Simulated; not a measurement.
MgO (R-3m) from a database of computed structures at its r2SCAN geometry, run in a plane-wave code at 2 levels of theory. Spin-unpolarised throughout; all numbers are computed.

The HSE06 input:
```yaml
crystal:
  lattice:
    - [1.4803365636, 0.8546727135, 19.7468084638]
    - [-1.4803365636, 0.8546727135, 19.7468084638]
    - [0.0, -1.709345427, 19.7468084638]
  atoms:
    - { symbol: Mg, position: [0.3756355028, 0.3756355028, 0.3756355028] }
    - { symbol: Mg, position: [0.6243644972, 0.6243644972, 0.6243644972] }
    - { symbol: Mg, position: [0.7923022651, 0.7923022651, 0.7923022651] }
    - { symbol: Mg, position: [0.2076977349, 0.2076977349, 0.2076977349] }
    - { symbol: Mg, position: [0.9153911685, 0.9153911685, 0.9153911685] }
    - { symbol: Mg, position: [0.0846088315, 0.0846088315, 0.0846088315] }
    - { symbol: Mg, position: [0.5, 0.5, 0.5] }
    - { symbol: Mg, position: [0.0, 0.0, 0.0] }
    - { symbol: O, position: [0.1461512394, 0.1461512394, 0.1461512394] }
    - { symbol: O, position: [0.8538487606, 0.8538487606, 0.8538487606] }
    - { symbol: O, position: [0.4384555602, 0.4384555602, 0.4384555602] }
    - { symbol: O, position: [0.5615444398, 0.5615444398, 0.5615444398] }
    - { symbol: O, position: [0.312877788, 0.312877788, 0.312877788] }
    - { symbol: O, position: [0.687122212, 0.687122212, 0.687122212] }
    - { symbol: O, position: [0.2691821748, 0.2691821748, 0.2691821748] }
    - { symbol: O, position: [0.7308178252, 0.7308178252, 0.7308178252] }
kpoints:
  mp_grid: { grid: [6, 6, 6] }
  band_path:
    path:
      - [0.0, 0.0, 0.0]
      - [0.5, 0.5, 0.5]
      - [0.8320844709, 0.1679155291, 0.5]
      - [0.5, -0.1679155291, 0.1679155291]
      - [0.5, 0.0, 0.0]
      - [0.3339577645, -0.3339577645, 0.0]
      - [0.6660422355, 0.0, 0.3339577645]
      - [0.5, 0.0, 0.5]
      - [-0.041667, 0.0, 0.03125]
    npoints: 1
hamiltonian:
  xc: hse06
scf:
  occupations: { method: fixed }
  n_extra_bands: 8
output:
  forces: true
  stress: true
  eigenvalues: true
```

Main results, then, where recorded, the levels near the gap in eV from the Fermi energy (columns number the bands from 0), one row a point of the path (Γ, T, H₂, H₀, L, S₀, S₂, F, (-0.042, 0, 0.031)):
```
Crystal: 16 atoms, lattice volume = 149.902 Å³
Symmetry: 12 space group operations
Space group: R-3m (ITA 166)
```
```
Basis set: ecut = 420 eV, 2879 PW (Γ), FFT grids on a1−a3, a2−a3, a3
Bands: 72, of which v1, the nominal top of the filled ones, is band 64 counted from 1 (63 counted from 0)
k-points: 32 of 216
Exchange kernel: α = 0.2500, screened, ω = 0.2079 Å⁻¹, Wigner–Seitz truncation, v(0) = 1042.1496 eV·Å³, q-mesh 6×6×6
hybrid outer 1: dexx = +3.132e-2 eV, tail = 2.87e-4 eV
hybrid outer 2: dexx = +1.040e-6 eV, tail = 1.04e-7 eV, Δε = 2.62e-3 eV, ΔF = 5.89e-3 eV/Å
hybrid outer 3: dexx = +5.646e-10 eV, tail = 2.46e-10 eV, Δε = 7.39e-5 eV, ΔF = 1.05e-4 eV/Å
Free energy (F): -19953.742116 eV
Fermi energy:    6.979452 eV
--- Forces (eV/Å), atoms counted from 1 ---
  atom   1  Mg      0.00000      0.00000      0.00026
  atom   2  Mg      0.00000      0.00000    -0.00026
  atom   3  Mg      0.00000      0.00000      0.00025
  atom   4  Mg      0.00000      0.00000    -0.00025
  atom   5  Mg      0.00000      0.00000    -0.00611
  atom   6  Mg      0.00000      0.00000      0.00611
  atom   7  Mg      0.00000      0.00000      0.00000
  atom   8  Mg      0.00000      0.00000      0.00000
  atom   9  O       0.00000      0.00000      0.00003
  atom  10  O       0.00000      0.00000    -0.00003
  atom  11  O       0.00000      0.00000      0.00019
  atom  12  O       0.00000      0.00000    -0.00019
  atom  13  O       0.00000      0.00000    -0.02822
  atom  14  O       0.00000      0.00000      0.02822
  atom  15  O       0.00000      0.00000      0.02808
  atom  16  O       0.00000      0.00000    -0.02808
--- Stress (GPa, compression-positive) ---
       -0.357582       0.000000       0.000000
        0.000000      -0.357582       0.000000
        0.000000       0.000000      -0.425367
  P = ⅓ Tr σ = -0.3802 GPa (-3.802 kbar)
```
```tsv
band_59	band_60	band_61	band_62	band_63	band_64	band_65	band_66
-0.112	-0.112	-0.001	-0.001	0.000	5.851	6.698	7.210
-0.227	-0.038	-0.038	-0.023	-0.023	5.917	6.494	7.484
-1.251	-1.247	-1.197	-0.533	-0.528	9.323	9.557	12.356
-1.251	-1.247	-1.197	-0.533	-0.528	9.323	9.557	12.356
-0.972	-0.790	-0.760	-0.685	-0.491	8.229	8.468	10.141
-1.251	-1.247	-1.198	-0.531	-0.529	9.323	9.558	12.355
-1.251	-1.247	-1.198	-0.531	-0.529	9.323	9.558	12.355
-0.863	-0.858	-0.768	-0.742	-0.449	8.221	8.476	10.159
-0.191	-0.143	-0.133	-0.036	0.014	6.097	6.888	7.417
```

HSE06 gives an indirect gap of 5.84 eV, from k = (-0.042, 0, 0.031) to Γ; the least direct gap is 5.85 eV at Γ. Least and direct gap differ so little that the kind isn't settled.

PBE0. Against the first input these blocks differ (the band path and keys that only write files left aside):
```yaml
hamiltonian:
  xc: pbe0
```

```
Basis set: ecut = 420 eV, 2879 PW (Γ), FFT grids on a1−a2, a2, −a2+a3
Bands: 72, of which v1, the nominal top of the filled ones, is band 64 counted from 1 (63 counted from 0)
k-points: 32 of 216
Exchange kernel: α = 0.2500, full range, Wigner–Seitz truncation, v(0) = 23950.2751 eV·Å³, q-mesh 6×6×6
hybrid outer 1: dexx = +3.986e-2 eV, tail = 4.20e-4 eV
hybrid outer 2: dexx = +2.510e-6 eV, tail = 1.57e-7 eV, Δε = 4.06e-3 eV, ΔF = 5.56e-3 eV/Å
hybrid outer 3: dexx = +1.132e-9 eV, tail = 5.74e-10 eV, Δε = 8.95e-5 eV, ΔF = 1.59e-4 eV/Å
Free energy (F): -19955.763634 eV
Fermi energy:    6.588438 eV
--- Forces (eV/Å), atoms counted from 1 ---
  atom   1  Mg      0.00000      0.00000      0.00030
  atom   2  Mg      0.00000      0.00000    -0.00030
  atom   3  Mg      0.00000      0.00000      0.00029
  atom   4  Mg      0.00000      0.00000    -0.00029
  atom   5  Mg      0.00000      0.00000    -0.00656
  atom   6  Mg      0.00000      0.00000      0.00656
  atom   7  Mg      0.00000      0.00000      0.00000
  atom   8  Mg      0.00000      0.00000      0.00000
  atom   9  O       0.00000      0.00000      0.00000
  atom  10  O       0.00000      0.00000     0.00000
  atom  11  O       0.00000      0.00000      0.00015
  atom  12  O       0.00000      0.00000    -0.00015
  atom  13  O       0.00000      0.00000    -0.02695
  atom  14  O       0.00000      0.00000      0.02695
  atom  15  O       0.00000      0.00000      0.02690
  atom  16  O       0.00000      0.00000    -0.02690
--- Stress (GPa, compression-positive) ---
       -0.266110       0.000000       0.000000
        0.000000      -0.266110       0.000000
        0.000000       0.000000      -0.322623
  P = ⅓ Tr σ = -0.2849 GPa (-2.849 kbar)
```
```tsv
band_59	band_60	band_61	band_62	band_63	band_64	band_65	band_66
-0.115	-0.115	-0.003	-0.003	0.000	6.586	7.444	7.958
-0.229	-0.041	-0.041	-0.025	-0.025	6.653	7.235	8.236
-1.263	-1.259	-1.208	-0.544	-0.539	10.081	10.318	13.123
-1.263	-1.259	-1.208	-0.544	-0.539	10.081	10.318	13.123
-0.981	-0.800	-0.768	-0.696	-0.501	8.978	9.219	10.898
-1.263	-1.259	-1.209	-0.543	-0.541	10.081	10.318	13.122
-1.263	-1.259	-1.209	-0.543	-0.541	10.081	10.318	13.122
-0.873	-0.867	-0.781	-0.751	-0.459	8.970	9.227	10.916
-0.195	-0.146	-0.136	-0.038	0.014	6.834	7.636	8.167
```

With PBE0 the valence top lies at k = (-0.042, 0, 0.031) and the conduction bottom at Γ, 6.57 eV higher; the smallest vertical gap, at Γ, is 6.59 eV. Least and direct gap differ so little that the kind isn't settled. The mean stress, -0.3 GPa, is small, and the program warns that its thresholds are loose for a hybrid's stress.

Totals of different functionals can't be compared.

Wall-clock times with 16 atoms in the input: PBE band structure, 7.4 s; r2SCAN relaxation, 17 s; PBE relaxation, 26 s; PBE0 single point, 3.2 min; HSE06 single point, 3.4 min. They ran on one NVIDIA H100 GPU, with 2 threads of AMD EPYC 7R13 (Zen 3). Each time covers all that its run computed. The hosts were shared with other jobs. The program was a development build.
